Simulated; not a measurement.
# TePt (R-3m): further runs

One crystal, TePt, is run at these levels: PBEsol, PBE+D3(BJ), PBE; tasks: single point, electron localisation function.

Program: an electronic-structure code. These are calculated values, not measurements. Logs are shortened: lines on timing, memory, paths and dates and some standing lists are left out, and cuts for length are marked.

### 1 The structure

Symmetry: R-3m, No. 166, trigonal system. The conventional cell has a = 3.963 Å, b = 3.963 Å, c = 19.983 Å, α = 90.00°, β = 90.00°, γ = 120.00°. Around Pt (site symmetry 3m) lie 3 Te at 2.59 Å and 3 Pt at 2.72 Å. Te (site symmetry 3m) is surrounded by 3 Pt at 2.59 Å.

### 2 Single point, PBEsol

File input.yaml:

```yaml
crystal:
  lattice:
    - [1.9815661262, 1.1440577364, 6.6610334788]
    - [-1.9815661262, 1.1440577364, 6.6610334788]
    - [0.0, -2.2881154728, 6.6610334788]
  atoms:
    - { symbol: Pt, position: [0.1296666667, 0.1296666667, 0.1296666667] }
    - { symbol: Pt, position: [0.8703333333, 0.8703333333, 0.8703333333] }
    - { symbol: Te, position: [0.402, 0.402, 0.402] }
    - { symbol: Te, position: [0.598, 0.598, 0.598] }
hamiltonian:
  xc: pbesol
  pseudopotentials: { kind: paw }
kpoints:
  mp_grid: { grid: [8, 8, 8] }
scf:
  occupations: { method: gaussian, width: 0.05 }
output:
  forces: true
  stress: true
  eigenvalues: true
```

Potentials or basis: built-in PAW.

On the command line:

```sh
$ dft run input.yaml --threads 2 --pin off --max-ram 5632MiB --backend cpu --events-out ev --progress --plain --runs-dir out
```

Log:

```text
Warning: RAYON_NUM_THREADS=2 ignored (pool sized by the plan → 2); use --threads N
basis.fft_grid_basis auto: the FFT boxes are laid along the combinations [[1, 0, -1], [0, 1, -1], [0, 0, 1]] of the cell's own vectors, 3.963, 3.963 and 7.043 Å long. The dense box has 27×27×48 points. Along the cell's own vectors, as sized, it would have 48×48×48, 3.16 times as many. Of the 12 symmetry operations that the crystal satisfies within crystal.symmetry.tolerance (time reversal apart; of a slab, those that keep its plane) the dense box along the cell's own vectors carries 12, and the one as laid loses 8 of those. basis.fft_grid_basis: typed keeps the cell's own vectors: state it where this run's energies or levels are differenced outside the engine with another run's, or held beside a run that keeps those vectors.
Engine: dft, x86_64-unknown-linux-gnu
Pseudopotentials: kind: paw
Pseudopotential: Pt, paw, valence charge 18, recommended cutoff 420 eV (normal), Pt.paw
Pseudopotential: Te, paw, valence charge 16, recommended cutoff 420 eV (normal), Te.paw
Functional definition: PBEsol
  exchange = pbesol_x
  correlation = pbesol_c
Crystal: 4 atoms, lattice volume = 90.604 Å³
Basis set: ecut = 420 eV, 1775 PW (Γ), FFT grids on a1−a3, a2−a3, a3, exchange–correlation on 54×54×96 points (8 copies of the dense FFT grid, shifted against one another)
Bands: 41, of which v1, the nominal top of the filled ones, is band 34 counted from 1 (33 counted from 0)
Symmetry: 12 space group operations
Space group: R-3m (ITA 166), of the structure as read, at distance tolerance 4.5e-5 Å
k-points: 65 of 512
Non-local potential: Pt, projectors of the file, l = 0: 3, l = 1: 2, l = 2: 2, l = 3: 1
Non-local potential: Te, projectors of the file, l = 0: 2, l = 1: 2, l = 2: 2, l = 3: 2
PAW form: soft (Blöchl's): semilocal exchange-correlation on the pseudo side does not see the compensation charge
PAW frozen core: Pt, regenerated for the run's functional, and the local potential with it (the file was generated under x = pbe(κ = 0.804, μ = 0.2195149727645171), c = pbe(β = 0.06672455060314922))
PAW frozen core: Te, regenerated for the run's functional, and the local potential with it (the file was generated under x = pbe(κ = 0.804, μ = 0.2195149727645171), c = pbe(β = 0.06672455060314922))
PAW one-centre angular grid: Pt, 590 points (default); XC on 64 Gauss nodes
PAW one-centre angular grid: Te, 590 points (default); XC on 64 Gauss nodes
Initial density: superposition of atomic densities (neutral atoms: chi_scale 0, normalization atom), corrected by the library's trained network
Initial wavefunctions: pseudopotential atomic-orbital guess
Functional: x = pbesol(κ = 0.804, μ = 0.12345679012345678), c = pbesol(β = 0.046)
SCF iter   1: F=—  HF=-38572.015615 eV  |F-HF|=—  |Δ(HF+E_count)|=         —  Δρ=4.97e-3  dr2=2.11e-2  ethr=1.77e-3  ⟨swp⟩=6.4  Hψ=10619  notcnv=0  defer=4
preconditioner: auto → LDOS  [metal: Δε(μ)=0.034 eV  Ē_g=8.772 eV  σ=0.050 eV  W_gap=0.36  n_scr=28 (ndim 8)  ℏωp=22.1 eV  f_vac=0.021  D(μ)=2.30/eV (n_scr^D=16)  β→1.0]
SCF iter   2: F=—  HF=-38572.014937 eV  |F-HF|=—  |Δ(HF+E_count)|=   6.78e-4  Δρ=3.34e-3  dr2=1.23e-2  ethr=3.10e-5  ⟨swp⟩=2.2  Hψ=5198  notcnv=0  defer=156
SCF iter   3: F=—  HF=-38572.011094 eV  |F-HF|=—  |Δ(HF+E_count)|=   3.84e-3  Δρ=7.88e-4  dr2=7.86e-4  ethr=1.80e-5  ⟨swp⟩=2.0  Hψ=4486  notcnv=0  defer=156
SCF iter   4: F=—  HF=-38572.010917 eV  |F-HF|=—  |Δ(HF+E_count)|=   1.76e-4  Δρ=1.75e-4  dr2=3.94e-5  ethr=1.16e-6  ⟨swp⟩=2.0  Hψ=4183  notcnv=0  defer=156
SCF iter   5: F=—  HF=-38572.010908 eV  |F-HF|=—  |Δ(HF+E_count)|=   9.16e-6  Δρ=5.57e-5  dr2=3.53e-6  ethr=5.79e-8  ⟨swp⟩=2.0  Hψ=4184  notcnv=0  defer=156
SCF iter   6: F=—  HF=-38572.010908 eV  |F-HF|=—  |Δ(HF+E_count)|=   6.99e-7  Δρ=1.74e-5  dr2=2.02e-7  ethr=5.18e-9  ⟨swp⟩=2.1  Hψ=4088  notcnv=0  defer=156
SCF iter   7: F=-38572.010908 eV  HF=-38572.010908 eV  |F-HF|=2.84e-9  |Δ(HF+E_count)|=   5.25e-9  Δρ=3.87e-6  dr2=1.10e-8  ethr=1.47e-10  ⟨swp⟩=10.2  Hψ=11137  notcnv=0
SCF 1 converged in 7 iterations: F = -38572.010908 eV  dr2 = 1.10e-8
SCF converged after 7 iterations
Free energy (F): -38572.010908 eV
Harris-Foulkes:  -38572.010908 eV  (|F-HF|=2.84e-9)
Internal energy: -38572.007918 eV  (E = F + TS)
E sigma→0 (E₀):  -38572.009413 eV
Entropy (-TS):   -0.002990 eV (-0.747 meV/atom)
Fermi energy:    14.430790 eV
--- Per-component energies (eV) ---
  E_band       = -934.612050
  E_kinetic    = 1641.791326
  E_local      = -6993.134043  (includes V_loc(G=0)·N_el)
  E_nonlocal   = -210.124788
  E_hartree    = 3393.899664
  E_xc         = -769.106318
  E_vxc        = -815.445627  (∫ρ·V_xc dr)
  E_paw        = -27803.746583  (= ΣΔE_a)
  E_vpaw       = -1345.503464  (= ΣTr[D̂ρ^β])
  E_aug_tail   = -0.000049  (compensation charges beyond the density's cutoff)
  E_ewald      = -7832.910720
  E_core_change = 1.323593  (= ΣΔE_core)
  E_smearing   = -0.002990  (= −TS)
  E_closure    = -0.000000  (closes the sum)
  Σ components = -38572.010908   (vs F -38572.010908, Δ=0.00e0)
--- Forces (eV/Å), atoms counted from 1 ---
  atom   1  Pt     0.00000000     0.00000000     0.18848116
  atom   2  Pt     0.00000000    -0.00000000    -0.18848116
  atom   3  Te     0.00000000     0.00000000    -0.07056162
  atom   4  Te     0.00000000    -0.00000000     0.07056162
  max |Σ_I F_I| component: 2.78e-17 eV/Å
--- Stress (GPa, compression-positive) ---
       -0.218160       0.000000       0.000000
        0.000000      -0.218160       0.000000
        0.000000       0.000000      -0.614108
  P = ⅓ Tr σ = -0.3501 GPa (-3.501 kbar)
--- Band table (eV; the first three rows and the last of 65) ---
  k-point 0: bands = ["-84.0329", "-84.0115", "-38.3447", "-38.3447", "-38.2150", "-38.2150", "-38.1682", "-38.0663", "-22.8562", "-22.8562", "-22.8521", "-22.8521", "-22.8296", "-22.8296", "-22.8274", "-22.8274", "-22.8215", "-22.8196", "1.0646", "2.6190", "7.5921", "8.9085", "8.9085", "9.5916", "9.5916", "10.0332", "11.3710", "11.3710", "12.4437", "12.4437", "12.6760", "15.1156", "15.1156", "15.2874", "15.6813", "17.2937", "17.2937", "19.0011", "20.4850", "20.7969", "20.7969"]
  k-point 1: bands = ["-84.0321", "-84.0122", "-38.3471", "-38.3448", "-38.2311", "-38.2129", "-38.1526", "-38.0668", "-22.8562", "-22.8558", "-22.8524", "-22.8516", "-22.8300", "-22.8297", "-22.8276", "-22.8269", "-22.8212", "-22.8192", "1.2255", "2.6749", "7.7554", "8.9439", "8.9842", "9.3749", "9.7937", "10.0934", "10.9927", "11.1379", "12.4154", "12.4631", "12.7492", "13.8446", "15.0251", "15.5404", "16.1512", "16.6637", "16.8716", "19.6408", "20.0575", "20.7045", "21.2166"]
  k-point 2: bands = ["-84.0301", "-84.0142", "-38.3526", "-38.3444", "-38.2564", "-38.2082", "-38.1281", "-38.0687", "-22.8563", "-22.8548", "-22.8530", "-22.8504", "-22.8310", "-22.8298", "-22.8278", "-22.8260", "-22.8203", "-22.8182", "1.6565", "2.8308", "8.0405", "8.5526", "9.0812", "9.5466", "10.0927", "10.3265", "10.7105", "10.9085", "12.1560", "12.3032", "12.5692", "12.8029", "13.8839", "14.7462", "15.6598", "16.1110", "17.6805", "18.8026", "19.7610", "21.1468", "22.0360"]
  k-point 64: bands = ["-84.0329", "-84.0115", "-38.3447", "-38.3447", "-38.2150", "-38.2150", "-38.1682", "-38.0664", "-22.8562", "-22.8562", "-22.8521", "-22.8521", "-22.8301", "-22.8301", "-22.8269", "-22.8269", "-22.8222", "-22.8189", "1.6455", "1.7538", "8.9354", "8.9354", "8.9391", "9.5301", "9.5301", "9.5657", "11.3870", "11.3870", "12.4609", "12.4609", "12.7218", "12.8117", "15.6782", "15.6782", "16.3889", "16.3889", "17.9393", "18.9443", "19.1849", "21.2224", "21.2224"]
```

It took 3.5 s on 2 threads of Intel Xeon 6975P-C (Granite Rapids), shared host; peak memory 0.52 GiB.

What came out:

| Property | Result |
| --- | --- |
| Free energy | -38572.0109 eV |
| Pressure | -0.4 GPa |
| Largest force | 0.188 eV/Å |
| Band gap on the k mesh | none (metal or under the smearing width) |

Forces on the atoms (eV/Å):
```
Pt   0.000  0.000  0.188
Pt   0.000  0.000 -0.188
Te   0.000  0.000 -0.071
Te   0.000  0.000  0.071
```

Stress tensor (GPa, compression positive):
```
-0.22  0.00  0.00
 0.00 -0.22  0.00
 0.00  0.00 -0.61
```

Caveat: the PAW data sets come from PBE, with cores solved anew for the run's functional, which leaves a small shift of forces and pressure.

### 3 Electron localisation function, PBE+D3(BJ)

Edit input.yaml of step 2 so:

```diff
@@ -11,4 +11,5 @@
 hamiltonian:
-  xc: pbesol
+  xc: pbe
   pseudopotentials: { kind: paw }
+  dispersion: d3bj
 kpoints:
@@ -16,3 +17,3 @@
 scf:
-  occupations: { method: gaussian, width: 0.05 }
+  occupations: { method: fermi_dirac, width: 0.1 }
 output:
@@ -21 +22,5 @@
   eigenvalues: true
+  write_density: true
+  write_potential: true
+  elf: true
+  volumetric_format: npy
```

Potentials or basis: built-in PAW.

On the command line:

```sh
$ dft run input.yaml --threads 2 --pin off --max-ram 5632MiB --backend cpu --events-out ev --progress --plain --runs-dir out
```

Run time: 4.4 s. Hardware: 2 threads of Intel Xeon 6975P-C (Granite Rapids), shared host; peak memory 0.52 GiB.

It converged, with:

```yaml
Free_energy: -39009.5864 eV
Pressure: 0.9 GPa
Largest_force: 0.393 eV/Å
Band_gap_on_the_k_mesh: none (metal or under the smearing width)
```

Forces on the atoms (eV/Å):
```
Pt   0.000  0.000  0.116
Pt   0.000  0.000 -0.116
Te   0.000  0.000 -0.393
Te   0.000  0.000  0.393
```

Stress tensor (GPa, compression positive):
```
1.27 0.00 0.00
0.00 1.27 0.00
0.00 0.00 0.22
```

Levels at points of the mesh, in eV from the Fermi level:
| k point | band 30 | band 31 | band 32 | band 33 | band 34 | band 35 | band 36 | band 37 | band 38 | band 39 |
| --- | --- | --- | --- | --- | --- | --- | --- | --- | --- | --- |
| (0.00, 0.00, 0.00) | -2.01 | -1.76 | 0.68 | 0.68 | 0.85 | 1.30 | 2.86 | 2.86 | 4.64 | 6.09 |
| (0.00, 0.00, -0.50) | -2.57 | -2.54 | -2.00 | -1.89 | -1.05 | 0.31 | 1.35 | 2.00 | 3.82 | 4.87 |
| (0.00, -0.50, -0.50) | -2.53 | -2.51 | -1.84 | -1.73 | -1.32 | -1.17 | 2.53 | 3.82 | 4.81 | 5.54 |
| (-0.50, -0.50, -0.50) | -1.99 | -1.71 | -1.62 | 1.25 | 1.25 | 1.96 | 1.96 | 3.53 | 4.60 | 4.81 |

Caveat: pairwise dispersion overbinds metals, which lowers pressure and volume.

### 4 Single point, PBE

Edit input.yaml of step 3 so:

```diff
@@ -13,3 +13,2 @@
   pseudopotentials: { kind: paw }
-  dispersion: d3bj
 kpoints:
@@ -17,3 +16,3 @@
 scf:
-  occupations: { method: fermi_dirac, width: 0.1 }
+  occupations: { method: gaussian, width: 0.1 }
 output:
```

Potentials or basis: built-in PAW.

On the command line:

```sh
$ dft run input.yaml --threads 2 --pin off --max-ram 5632MiB --backend cpu --events-out ev --progress --plain --runs-dir out
```

Log:

```text
Warning: RAYON_NUM_THREADS=2 ignored (pool sized by the plan → 2); use --threads N
basis.fft_grid_basis auto: the FFT boxes are laid along the combinations [[1, -1, 0], [0, 1, 0], [0, -1, 1]] of the cell's own vectors, 3.963, 7.043 and 3.963 Å long. The dense box has 27×48×27 points. Along the cell's own vectors, as sized, it would have 48×48×48, 3.16 times as many. Of the 12 symmetry operations that the crystal satisfies within crystal.symmetry.tolerance (time reversal apart; of a slab, those that keep its plane) the dense box along the cell's own vectors carries 12, and the one as laid loses 8 of those. basis.fft_grid_basis: typed keeps the cell's own vectors: state it where this run's energies or levels are differenced outside the engine with another run's, or held beside a run that keeps those vectors. Those combinations have planes normal to reciprocal vector 3, as the cell's own vectors have. Each planar average written beside output.write_density, output.write_potential has a row for each plane of the box: 27. The volumetric files lie along those combinations, not along the cell's own vectors: a cube or XSF file states them, and fields.json those of NumPy files.
Engine: dft, x86_64-unknown-linux-gnu
Pseudopotentials: kind: paw
Pseudopotential: Pt, paw, valence charge 18, recommended cutoff 420 eV (normal), Pt.paw
Pseudopotential: Te, paw, valence charge 16, recommended cutoff 420 eV (normal), Te.paw
[... 56 lines left out ...]
--- Stress (GPa, compression-positive) ---
        5.397216       0.000000       0.000000
        0.000000       5.397216       0.000000
        0.000000       0.000000       4.159813
  P = ⅓ Tr σ = 4.9847 GPa (49.847 kbar)
--- Band table (eV; the first three rows and the last of 65) ---
  k-point 0: bands = ["-83.8261", "-83.8046", "-38.1810", "-38.1810", "-38.0516", "-38.0516", "-38.0052", "-37.9035", "-22.7787", "-22.7787", "-22.7750", "-22.7750", "-22.7526", "-22.7526", "-22.7501", "-22.7501", "-22.7441", "-22.7422", "1.2584", "2.8093", "7.7869", "9.0885", "9.0885", "9.7596", "9.7596", "10.1970", "11.5383", "11.5383", "12.5948", "12.5948", "12.8386", "15.2851", "15.2851", "15.4469", "15.8967", "17.4605", "17.4605", "19.2442", "20.6891", "20.9903", "20.9903"]
  k-point 1: bands = ["-83.8253", "-83.8054", "-38.1834", "-38.1811", "-38.0677", "-38.0495", "-37.9895", "-37.9040", "-22.7787", "-22.7783", "-22.7752", "-22.7745", "-22.7530", "-22.7527", "-22.7503", "-22.7496", "-22.7437", "-22.7418", "1.4187", "2.8648", "7.9493", "9.1230", "9.1637", "9.5512", "9.9622", "10.2577", "11.1610", "11.3057", "12.5683", "12.6141", "12.9068", "14.0169", "15.1957", "15.7215", "16.3328", "16.8503", "17.0414", "19.8833", "20.2556", "20.9026", "21.4079"]
  k-point 2: bands = ["-83.8233", "-83.8073", "-38.1888", "-38.1807", "-38.0929", "-38.0447", "-37.9650", "-37.9059", "-22.7788", "-22.7773", "-22.7757", "-22.7732", "-22.7538", "-22.7528", "-22.7506", "-22.7487", "-22.7429", "-22.7408", "1.8481", "3.0195", "8.2320", "8.7368", "9.2595", "9.7296", "10.2640", "10.4958", "10.8789", "11.0760", "12.3146", "12.4551", "12.7357", "12.9670", "14.0577", "14.9178", "15.8356", "16.2844", "17.8761", "19.0229", "19.9864", "21.3570", "22.2246"]
  k-point 64: bands = ["-83.8260", "-83.8046", "-38.1810", "-38.1810", "-38.0516", "-38.0516", "-38.0052", "-37.9036", "-22.7787", "-22.7787", "-22.7749", "-22.7749", "-22.7531", "-22.7531", "-22.7496", "-22.7496", "-22.7447", "-22.7415", "1.8356", "1.9492", "9.1151", "9.1158", "9.1158", "9.6984", "9.6984", "9.7567", "11.5529", "11.5529", "12.6114", "12.6114", "12.8894", "12.9776", "15.8517", "15.8517", "16.5562", "16.5562", "18.1264", "19.1976", "19.4097", "21.4160", "21.4160"]
```

rho_z.tsv:

```text
# z_ang	rho[e/angstrom^3]
# format = dft-planar-average/11
# lattice	1.981566126	1.144057736	6.661033479
# lattice	-1.981566126	1.144057736	6.661033479
# lattice	0.000000000	-2.288115473	6.661033479
# sites	4
# site	78	0.000000000	0.000000000	2.591142024
# site	78	0.000000000	0.000000000	17.391958412
# site	52	0.000000000	0.000000000	8.033206375
# site	52	0.000000000	0.000000000	11.949894061
0.000000	7.744873e-1
0.260854	7.750063e-1
0.521709	7.751646e-1
0.782563	7.714500e-1
1.043418	7.568990e-1
1.304272	7.279640e-1
[... 19 lines left out ...]
6.521361	7.751646e-1
6.782216	7.750063e-1
```

v_z.tsv:

```text
# z_ang	v_es[eV]	v_tot[eV]
# format = dft-planar-average/11
# xc	pbe
# density_cutoff_ev	1680
# datasets	Pt=:simpson_from_first_knot:soft	Te=:simpson_from_first_knot:soft
# lattice	1.981566126	1.144057736	6.661033479
# lattice	-1.981566126	1.144057736	6.661033479
# lattice	0.000000000	-2.288115473	6.661033479
# sites	4
# site	78	0.000000000	0.000000000	2.591142024
# site	78	0.000000000	0.000000000	17.391958412
# site	52	0.000000000	0.000000000	8.033206375
# site	52	0.000000000	0.000000000	11.949894061
0.000000	7.512000e0	-3.708325e0
0.260854	7.592970e0	-3.605500e0
0.521709	7.769795e0	-3.377548e0
0.782563	7.881964e0	-3.215073e0
1.043418	7.907554e0	-3.160492e0
1.304272	8.048916e0	-3.022215e0
[... 19 lines left out ...]
6.521361	7.769795e0	-3.377548e0
6.782216	7.592970e0	-3.605500e0
```

It took 4.4 s on 2 threads of Intel Xeon 6975P-C (Granite Rapids), shared host; peak memory 0.53 GiB.

Results:

| Quantity | Value |
| --- | --- |
| Free energy | -39007.2295 eV |
| Pressure | 5.0 GPa |
| Largest force | 0.380 eV/Å |
| Band gap on the k mesh | none (metal or under the smearing width) |

Forces on the atoms (eV/Å):
```
Pt   0.000  0.000  0.124
Pt   0.000  0.000 -0.124
Te   0.000  0.000 -0.380
Te   0.000  0.000  0.380
```

Levels at points of the mesh, in eV from the Fermi level:
| k point | band 30 | band 31 | band 32 | band 33 | band 34 | band 35 | band 36 | band 37 | band 38 | band 39 |
| --- | --- | --- | --- | --- | --- | --- | --- | --- | --- | --- |
| (0.00, 0.00, 0.00) | -2.01 | -1.77 | 0.68 | 0.68 | 0.84 | 1.29 | 2.85 | 2.85 | 4.64 | 6.08 |
| (0.00, 0.00, -0.50) | -2.58 | -2.54 | -2.01 | -1.90 | -1.05 | 0.31 | 1.34 | 1.99 | 3.82 | 4.87 |
| (0.00, -0.50, -0.50) | -2.54 | -2.51 | -1.85 | -1.74 | -1.33 | -1.18 | 2.52 | 3.82 | 4.81 | 5.54 |
| (-0.50, -0.50, -0.50) | -2.00 | -1.72 | -1.63 | 1.24 | 1.24 | 1.95 | 1.95 | 3.52 | 4.59 | 4.80 |

### 5 Summary

```tsv
task	level	smearing	gap on the mesh (eV)	pressure (GPa)	largest force (eV/Å)
single point	PBEsol	gaussian 0.05 eV	none	-0.4	0.19
electron localisation function	PBE+D3(BJ)	fermi-dirac 0.1 eV	none	0.9	0.39
single point	PBE	gaussian 0.1 eV	none	5.0	0.38
```

Alike in all rows: potentials or basis built-in PAW; no spin polarisation; cell as given; k mesh 8 × 8 × 8; cutoff (eV) 420.

Every run on the cell as given and a fine mesh finds a metal. The pressure there spans -0.4 GPa (PBEsol) to 5.0 GPa (PBE); a positive pressure means that this level wants a larger cell, a negative one a smaller.

Caveats: the PAW data sets come from PBE, with cores solved anew for the run's functional, which leaves a small shift of forces and pressure (some runs); pairwise dispersion overbinds metals, which lowers pressure and volume (some runs).

Absolute energies hang on the potentials; compare differences alone.
